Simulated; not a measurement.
**Al9Si2BO19: Al-27 NMR of the central transition**

Cell: a computed structure from the Materials Project (it need not be an observed phase).

```cif
data_Al9Si2BO19
_symmetry_space_group_name_H-M 'Cm'
_symmetry_Int_Tables_number 8
_cell_length_a 15.1716
_cell_length_b 5.7934
_cell_length_c 7.6762
_cell_angle_alpha 90.000
_cell_angle_beta 92.366
_cell_angle_gamma 90.000
loop_
_atom_site_label
_atom_site_type_symbol
_atom_site_symmetry_multiplicity
_atom_site_Wyckoff_symbol
_atom_site_fract_x
_atom_site_fract_y
_atom_site_fract_z
Al1 Al 2 a 0.5507 0.0000 0.1672
Al2 Al 2 a 0.4382 0.0000 0.6857
Al3 Al 4 b 0.6218 0.7568 0.8361
Al5 Al 4 b 0.3824 0.2467 0.3499
Al7 Al 2 a 0.7468 0.0000 0.1472
Al8 Al 2 a 0.2044 0.0000 0.5074
Al9 Al 2 a 0.7029 0.0000 0.5032
Si10 Si 2 a 0.2955 0.0000 0.0036
Si11 Si 2 a 0.0492 0.0000 0.1811
B B 2 a 0.9765 0.0000 0.6367
O13 O 2 a 0.5490 0.0000 0.7630
O14 O 2 a 0.4555 0.0000 0.2903
O15 O 2 a 0.6858 0.0000 0.9443
O16 O 2 a 0.3188 0.0000 0.4538
O17 O 2 a 0.9507 0.0000 0.2641
O18 O 2 a 0.0498 0.0000 0.7479
O19 O 2 a 0.1919 0.0000 0.9269
O20 O 2 a 0.8057 0.0000 0.3922
O21 O 4 b 0.5531 0.7309 0.0550
O23 O 4 b 0.4390 0.2904 0.5795
O25 O 4 b 0.3090 0.2302 0.1331
O27 O 4 b 0.6870 0.7539 0.6282
O29 O 2 a 0.3649 0.0000 0.8531
O30 O 2 a 0.6513 0.0000 0.2907
O31 O 2 a 0.1254 0.0000 0.3334
```

One atom of each set is listed; the run and its k-mesh use a cell of 31 atoms with edges of 8.12, 8.12, 7.68 Å.

Method: Kohn–Sham DFT, r2SCAN, plane waves and PAW, scalar-relativistic, 500 eV cutoff, Γ-centred 4×4×3 k-points, Fermi–Dirac smearing 0.02 eV.

Al-27 has I = 5/2 and Q = 146.6 mb (Pyykkö 2018); at 16.4 T its Larmor frequency is ν₀ = 182.1 MHz. Only the quadrupole interaction is simulated: positions count from each site's isotropic chemical shift, and J coupling is left out, as are shift anisotropy and dipolar coupling, which fast spinning averages.

(1) Give C_Q, η, the quadrupolar product P_Q = |C_Q|(1 + η²/3)^½, the second-order isotropic shift and the breadth of the pattern (fast magic-angle spinning) for each Al site.

## Answers

(1) 

| site | first shell | C_Q (MHz) | η | P_Q (MHz) | δ_QIS (ppm) | breadth (kHz) |
| --- | --- | --- | --- | --- | --- | --- |
| Al1 | 4 O at 1.76–1.78 Å; also 1 O at 2.72 Å | 7.24 | 0.19 | 7.28 | -9.59 | 3.94 |
| Al2 | 4 O at 1.73–1.87 Å; also 2 O at 2.49–3.06 Å | -9.26 | 0.73 | 10.1 | -18.3 | 7.64 |
| Al3 | 6 O at 1.86–2.02 Å | 4.85 | 0.61 | 5.15 | -4.80 | 2.02 |
| Al5 | 6 O at 1.88–1.97 Å | -4.42 | 0.77 | 4.84 | -4.24 | 1.76 |
| Al7 | 5 O at 1.78–2.05 Å | -4.59 | 0.12 | 4.60 | -3.83 | 1.55 |
| Al8 | 4 O at 1.76–1.80 Å | 4.01 | 0.23 | 4.05 | -2.97 | 1.23 |
| Al9 | 4 O at 1.74–1.81 Å | 9.67 | 0.10 | 9.69 | -17.0 | 6.83 |

δ_QIS = −(ν_Q²/30ν₀²)[I(I+1) − 3/4](1 + η²/3) × 10⁶ ppm with ν_Q = 3|C_Q|/[2I(2I−1)]; it falls as 1/B₀² in ppm, and the breadth as 1/B₀ in kHz.

At this cell the r2SCAN pressure is -6 GPa, so with r2SCAN the cell would shrink if it were relaxed. The entry's cell may itself be off. The largest force is 0.4 eV/Å, so the atoms aren't at the calculated equilibrium and relaxing them would move these values. With these PAW files V_zz is typically within 2 to 3 % of all-electron values, but misses above 10 % occur on Al.

The run behind this (31 atoms in its input) took 4 min (wall time) on one thread of Arm Neoverse V1. Command: `dft run input.yaml --threads 1 --pin off --max-ram 2560MiB --backend cpu --events-out ev --progress --plain --runs-dir out`. The host was shared, so the time is rough. The program was a development build.
